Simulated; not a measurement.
Runs of the program on CrAgS2. Symmetry: R3m, No. 160, trigonal system. The conventional cell has a = 3.497 Å, b = 3.497 Å, c = 20.481 Å, α = 90.00°, β = 90.00°, γ = 120.00°. Around Ag (site symmetry 3m) lie 4 S at 2.36 to 2.71 Å. Around Cr (site symmetry 3m) lie 6 S at 2.39 to 2.45 Å. S (site symmetry 3m) has 3 Cr at 2.45 Å and 3 Ag at 2.71 Å as nearest neighbours. S (site symmetry 3m) is surrounded by 1 Ag at 2.36 Å and 3 Cr at 2.39 Å.

| task | level | spin | cell | k mesh | smearing | points for each segment of the path | gap on the mesh (eV) | pressure (GPa) | moment (μB) | relaxed volume (Å³/atom) | largest force (eV/Å) |
| --- | --- | --- | --- | --- | --- | --- | --- | --- | --- | --- | --- |
| single point | PBE | collinear, ferromagnetic start | as given | 9 × 9 × 9 | gaussian 0.029 eV | - | 0.75 | 1.1 | 3.00 | - | 0.54 |
| band structure | RPBE | collinear, ferromagnetic start | as given | 9 × 9 × 9 | fermi-dirac 0.05 eV | 14 | 0.86 | 4.3 | 3.00 | - | 0.51 |
| relaxation of cell and atoms | RPBE | collinear, ferromagnetic start | relaxed | 9 × 9 × 9 | fermi-dirac 0.05 eV | - | 0.93 | 0.0 | 3.00 | 19.23 | 0.01 |
| single point | PBE | collinear, ferromagnetic start | as given | 9 × 9 × 9 | gaussian 0.03 eV | - | 0.75 | 1.1 | 3.00 | - | 0.54 |
| band structure | PBEsol | non-collinear, ferromagnetic start, SOC | as given | 7 × 7 × 7 | fermi-dirac 0.05 eV | 14 | 0.61 | -3.8 | 3.00 | - | (c) |
| relaxation of cell and atoms | RPBE+D3(BJ) | collinear, ferromagnetic start | relaxed | 9 × 9 × 9 | fermi-dirac 0.05 eV | - | - | 0.0 | 2.90 | 15.30 | - |
| relaxation of cell and atoms | PBEsol+D4 | collinear, ferromagnetic start | relaxed | 9 × 9 × 9 | fermi-dirac 0.05 eV | - | - | 0.0 | 3.00 | 16.99 | - |
| relaxation of cell and atoms | BLYP+D4 | collinear, ferromagnetic start | relaxed | 9 × 9 × 9 | fermi-dirac 0.05 eV | - | 0.68 | 0.0 | 3.00 | (b) | - |
| relaxation of cell and atoms | RPBE+D4 | collinear, ferromagnetic start | relaxed | 9 × 9 × 9 | fermi-dirac 0.05 eV | - | 0.62 | 0.0 | 3.00 | (a) | - |

Alike in all rows: potentials or basis built-in PAW; cutoff (eV) 420.

Question: Fill in the values left out.

Answer: (a) 17.25; (b) 17.96; (c) 0.57.

Caveats: a cell with one magnetic atom can't hold antiferromagnetic order, which such compounds often take; the PAW data sets come from PBE, with cores solved anew for the run's functional, which leaves a small shift of forces and pressure (some runs); odd divisions of the mesh miss points on the zone boundary, where band edges often lie, so the gap on the mesh can be too wide (some runs); the plane-wave basis is chosen anew once the cell has moved, so the energies of steps on either side of that aren't comparable (some runs); the thresholds are loose for stress (some runs); the volume moved by over 15 % (some runs); the volume moved by -15 % from the deposited cell, more than functionals usually miss (some runs).

A k mesh can miss the band edges, and rows without SOC leave out spin-orbit coupling on Ag.

Time and hardware: 9 timed runs behind this (inputs of 4 atoms) took 8.5 to 85 s of wall time each (median 42 s), on 2 threads of various AMD EPYC and Intel Xeon processors. For example: PBE single point (2 runs), 8.5 to 8.6 s each; BLYP+D4 cell relaxation, 29 s; PBEsol+D4 cell relaxation, 42 s; RPBE+D3(BJ) cell relaxation, 56 s; RPBE+D4 cell relaxation, 71 s; PBEsol band structure with spin-orbit coupling, 85 s. Launch command: `dft run input.yaml --threads 2 --pin off --max-ram 5632MiB --backend cpu --events-out ev --progress --plain --runs-dir out`. This isn't a like-for-like benchmark. The hosts were shared, so the times are rough. The program was a development build.
